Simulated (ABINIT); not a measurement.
BaRuO3:

```xyz
5
Lattice="3.9415 0.0000 0.0000 0.0000 3.9415 0.0000 0.0000 0.0000 3.9415" Properties=species:S:1:pos:R:3 pbc="T T T"
Ba    0.0000    0.0000    0.0000
Ru    1.9708    1.9708    1.9708
O     0.0000    1.9708    1.9708
O     1.9708    0.0000    1.9708
O     1.9708    1.9708    0.0000
```

The cell is a database's computed one.

The cell isn't the ideal one: cell relaxed at zero pressure by an earlier run.

Base run:

```yaml
Program: ABINIT 10.8.3 (patched build)
Functional: LDA
Potentials_or_basis: PseudoDojo NC SR LDA v0.4.1 standard
Cutoff: 1197 eV
k_mesh: 8 × 8 × 8, shifted
Occupations: fermi-dirac, width 0.05 eV
Spin: no spin polarisation
```

Its results: pressure -0.8 GPa.

The run is repeated on the same cell with these changes: k mesh from 8 × 8 × 8, shifted to 5 × 5 × 5. What comes out?

Pressure 0.0 GPa.

Caveats: this set's barium file shifts pressures by 1 GPa against other sets; this release of the barium file is off.

Cost: of two timed runs behind this (inputs of 5 atoms), the shorter took 51 s of wall time and the longer 4.5 min, on one thread of Intel Xeon 6975P-C (Granite Rapids). Among them: LDA single point, 51 s. The hosts were shared with other jobs.
